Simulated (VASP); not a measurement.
Crystal: TiNCl.

```xyz
6
Lattice="3.2580 0.0000 0.0000 0.0000 3.9370 0.0000 0.0000 0.0000 7.8030" Properties=species:S:1:pos:R:3 pbc="T T T"
Ti    0.0000    1.9685    0.7803
Ti    1.6290    0.0000    7.0227
N     1.6290    1.9685    7.4128
N     0.0000    0.0000    0.3901
Cl    1.6290    1.9685    2.5750
Cl    0.0000    0.0000    5.2280
```

```yaml
Program: VASP 6.6.1
Task: relaxation of cell and atoms
Functional: rev-vdW-DF2
Potentials_or_basis: VASP PAW PBE potentials, release 64 (Ti_sv, N, Cl)
Cutoff: 600 eV
k_mesh: 8 × 8 × 4
Occupations: gaussian, width 0.03 eV
Spin: no spin polarisation
```

At the start: pressure 0.5 GPa; volume 16.68 Å³/atom.

Question: Where does the relaxation end?

Answer: Over 21 steps the energy falls by 2.5 meV/atom and the volume is 16.66 Å³/atom (-0.1 %); space group Pmmn (No. 59, to 0.05 Å).

The path:
```
step  energy change (eV)  largest force (eV/Å)  pressure (GPa)  volume (Å³)
   1              0.0000                0.4814            0.49       100.09
   2             -0.0079                0.2914           -0.22       100.82
   3             -0.0137                0.0567            0.00       100.53
   4             -0.0143                0.0189            0.01       100.56
   5             -0.0144                0.0175            0.02       100.56
   6             -0.0144                0.0159           -0.06       100.59
   7             -0.0144                0.0135           -0.10       100.61
   8             -0.0144                0.0130           -0.13       100.59
   9             -0.0145                0.0128           -0.10       100.52
  10             -0.0146                0.0111           -0.05       100.39
  11             -0.0146                0.0271            0.03       100.14
  12             -0.0147                0.0193            0.03       100.24
  13             -0.0147                0.0123            0.00       100.34
  14             -0.0147                0.0161           -0.04       100.29
  15             -0.0147                0.0187           -0.02       100.26
  16             -0.0147                0.0195           -0.02       100.25
  17             -0.0147                0.0175            0.01       100.19
  18             -0.0148                0.0125            0.08       100.02
  19             -0.0148                0.0105            0.11        99.95
  20             -0.0148                0.0067            0.07        99.95
  21             -0.0148                0.0072           -0.02        99.94
```

Final structure:
```
CELL_PARAMETERS angstrom
3.25684 0.00000 0.00000
0.00000 3.93893 0.00000
0.00000 0.00000 7.79050
ATOMIC_POSITIONS crystal
Ti 0.00000 0.50000 0.09888
Ti 0.50000 0.00000 0.90112
N 0.50000 0.50000 0.95026
N 0.00000 0.00000 0.04974
Cl 0.50000 0.50000 0.33396
Cl 0.00000 0.00000 0.66604
```

Caveat: the PAW data sets were made with another functional, which shifts forces and pressure a little.

Cost: the rev-vdW-DF2 cell relaxation behind this (6 atoms in its input) took 23 min of wall time on 2 MPI ranks of Intel Xeon 6975P-C (Granite Rapids). The command was `mpirun -np 2 vasp_std > vasp.out`. The host was shared with other jobs.
